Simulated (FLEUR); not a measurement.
Crystal: CuO (Tenorite).

```
CELL_PARAMETERS angstrom
2.34465 -1.71340 0.00000
2.34465 1.71340 0.00000
-0.86055 0.00000 5.05944
ATOMIC_POSITIONS crystal
Cu 0.49680 0.00320 0.50000
Cu 0.00320 0.49680 0.00000
O 0.40560 0.57140 0.75370
O 0.57140 0.40560 0.25370
```

| Property | Result |
| --- | --- |
| Program | FLEUR MaX-R8.1 (later development tree) |
| Task | single point |
| Functional | PBEsol |
| Potentials or basis | all-electron |
| Basis | FLAPW |
| Kmax | 5.36 1/bohr |
| k mesh | 10 × 10 × 5 |
| Occupations | fermi-dirac, width 0.05 eV |
| Spin | no spin polarisation |
| Gmax | 16.6 1/bohr |
| Muffin-tin radii | Cu 1.83, O 1.4 bohr |
| lmax | Cu 8, O 8 |
| lnonsphr | Cu 8, O 8 |
| Local orbitals a species | Cu 5, O 3 |
| Max iterations | 60 |
| Mixing factor | 0.05 |
| Mixer | Anderson |
| Mixer history | 15 |

On this cell: largest force 0.758 eV/Å; band gap on the k mesh none (metal or under the smearing width).

The same run follows on a disturbed copy (atoms moved at random, drawn with an rms of 0.05 Å):

```
CELL_PARAMETERS angstrom
2.34465 -1.71340 0.00000
2.34465 1.71340 0.00000
-0.86055 0.00000 5.05944
ATOMIC_POSITIONS crystal
Cu 0.50570 0.99000 0.49524
Cu 0.01154 0.50101 0.99728
O 0.40012 0.57752 0.76099
O 0.57635 0.41408 0.25814
```

Question: What does the disturbed cell give?

Answer: The energy (extrapolated to zero smearing) moves by +18.8 meV/atom; largest force 1.554 eV/Å; band gap on the k mesh none (metal or under the smearing width).

Forces in eV/Å, atoms in the order of the input:
```
Cu  -0.207  0.226  0.819
Cu  -1.062  0.487  0.770
O    0.863 -0.827 -0.994
O    0.409  0.113 -0.599
```

Caveats: the run has no spin polarisation; semilocal functionals often make such compounds metallic where correlation or magnetic order opens a gap, which also shifts bond lengths.

Run times: of two timed runs behind this (PBEsol single point; inputs of 4 atoms), the shorter took 9.1 min of wall time and the longer 19 min, on 4 MPI ranks of Intel Xeon Platinum 8488C (Sapphire Rapids). Launch command: `inpgen -f crystal.txt -profile fastHighL; mpirun -n 4 fleur_MPI -pe_per_kpt 1`. The hosts were shared with other jobs.
